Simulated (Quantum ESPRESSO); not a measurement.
## CaH2O2 (Portlandite) under changes of volume

One of the cells (10.957 Å³/atom); the others are scaled copies at fixed shape and fractional positions:

```
Ca O H
1.0
     3.58900    0.00000    0.00000
    -1.79450    3.10817    0.00000
     0.00000    0.00000    4.91100
Ca O H
1 2 2
Direct
  0.00000 0.00000 0.00000
  0.66667 0.33333 0.23410
  0.33333 0.66667 0.76590
  0.66667 0.33333 0.42850
  0.33333 0.66667 0.57150
```

```yaml
Program: Quantum ESPRESSO 7.5
Functional: LDA
Potentials_or_basis: GBRV 1.5 LDA
Cutoff: 612 eV
Density_cutoff: 4898 eV
k_mesh: 9 × 9 × 6
Occupations: fermi-dirac, width 0.05 eV
Spin: no spin polarisation
```

```csv
volume (Å³/atom),energy over the lowest point (meV/atom),pressure (GPa),gap on the mesh (eV)
10.299,?,?,?
10.518,2.40,2.7,4.14
10.738,0.00,0.6,4.06
10.957,0.41,-1.4,3.98
11.176,3.33,-3.1,3.90
11.395,8.52,-4.7,3.83
11.614,15.78,-6.1,3.76
```

Problem. What does the run at 10.299 Å³/atom give?

Solution. Energy over the lowest point 7.88 meV/atom; pressure 5.1 GPa; gap on the mesh 4.22 eV.

Worked out: A Birch-Murnaghan fit of order 3 (a polynomial in V^(-2/3)) to the other rows has its minimum at 10.81 Å³/atom with B0 = V·E''(V) = 97 GPa and B' = 4.0 at fixed shape and positions, which overstates the stiffness. It gives 7.87 meV/atom at 10.299 Å³/atom, against the run's 7.88, and -dE/dV = 5.2 GPa, against 5.1. A straight line through the other rows of the gap, of slope -3.85 eV per unit of ln V (its deformation potential), extrapolates to 4.22 eV, against the run's 4.22.

Energies are extrapolated to zero smearing.

Caveats: an odd mesh through Γ misses points on the zone boundary, where band edges often lie.

Timing: 7 timed runs behind this (LDA single point; inputs of 5 atoms) took 11 to 12 s of wall time each (median 11 s), on 2 MPI ranks of Intel Xeon 6975P-C (Granite Rapids). Launch command: `OMP_NUM_THREADS=1 mpirun -n 2 pw.x -nk 2 -in pw.in > pw.out`. The hosts were shared with other jobs, which can slow a run.
